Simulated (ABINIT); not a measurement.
Crystal: Li2O.

```
CELL_PARAMETERS angstrom
0.00000 2.32685 2.32685
2.32685 0.00000 2.32685
2.32685 2.32685 0.00000
ATOMIC_POSITIONS crystal
O 0.00000 0.00000 0.00000
Li 0.25000 0.25000 0.25000
Li 0.75000 0.75000 0.75000
```

The cell comes from a database or a generator and needn't be the stable form of this composition.

Base run:

- Program: ABINIT 10.8.3 (patched build)
- Functional: LDA
- Potentials or basis: JTH PAW PBE v2.0
- Cutoff: 762 eV
- k mesh: 10 × 10 × 10
- Occupations: fermi-dirac, width 0.05 eV
- Spin: no spin polarisation

Its results: band gap on the k mesh 4.76 eV, indirect (least direct gap 5.06 eV); pressure -7.9 GPa.

Q: The run is repeated on the same cell with these changes: functional from LDA to r2SCAN. What comes out?

A: Band gap on the k mesh 5.65 eV, indirect (least direct gap 5.79 eV); pressure -4.1 GPa.

r2SCAN gives the wider gap, since meta-GGAs in the generalised Kohn-Sham scheme recover part of the derivative discontinuity.

Caveats: the PAW data sets were made with another functional, which shifts forces and pressure a little.

A k mesh can miss the band edges.

Wall-clock times with 3 atoms in the input: LDA single point, 14 s; r2SCAN single point, 48 s. They ran on one thread of Arm Neoverse V2. Launch command: `abinit run.abi > log 2>&1`. Each time covers all that its run computed. The hosts were shared with other jobs, which can slow a run.
